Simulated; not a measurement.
## H7NF4, one structure, two calculations

Cell: a computed structure from the Materials Project (it need not be an observed phase), atoms as given.

Space group R3c:H (No. 161); a = 7.6007, c = 11.8836 Å, γ = 120.00°.

```
site  Wyckoff  site symmetry       x       y       z
  H1       6a             3.  0.0000  0.0000  0.5838
  H3      18b              1  0.0129  0.1341  0.4702
  H9      18b              1  0.0040  0.1870  0.7522
   N       6a             3.  0.0000  0.0000  0.4977
 F17      18b              1  0.3428  0.9853  0.4267
 F23       6a             3.  0.0000  0.0000  0.7417
```

One atom of each set is listed; the run and its k-mesh use a cell of 24 atoms with edges of 5.91, 5.91, 5.91 Å.

First run. Computed with an electronic-structure code: DFT, PBE, plane waves and PAW, scalar-relativistic, 420 eV cutoff, Γ-centred 4×4×4 k-points, Fermi–Dirac smearing 0.02 eV.

```csv
site,V_zz (10²¹ V/m²),η
H1,3.11,0.00
H3,2.95,0.00
H9,2.57,0.01
N,0.19,0.00
F17,18.07,0.12
F23,-5.76,0.00
```

Second run. The same atoms and settings, except that the cutoff is 350 eV.

Task: What does the second run give?

Result: 

```
site   V_zz     η  change of V_zz
  H1   3.11  0.00            0.00
  H3   2.94  0.00           -0.01
  H9   2.53  0.01           -0.04
   N   0.16  0.00           -0.03
 F17  17.76  0.12           -0.31
 F23  -5.62  0.00           +0.14
```

The largest change of V_zz is on F17, from 18.07 to 17.76. In per cent, |V_zz| changes by -1 to 0 on H, -3 to -2 on F (all sites that start above 0.5).

The largest force is 0.3 eV/Å, so the atoms aren't at the calculated equilibrium and relaxing them would move these values. The lattice is static: at room temperature ammonium may turn and average the couplings of its hydrogen.

Timing: of two timed runs behind this (inputs of 24 atoms), the shorter took 5.9 s of wall time and the longer 6.4 s, on one thread of AMD EPYC 9R45 (Zen 5). Launch command: `dft run input.yaml --threads 1 --pin off --max-ram 2560MiB --backend cpu --events-out ev --progress --plain --runs-dir out`. The hosts were shared, so the times are rough. The program was a development build.
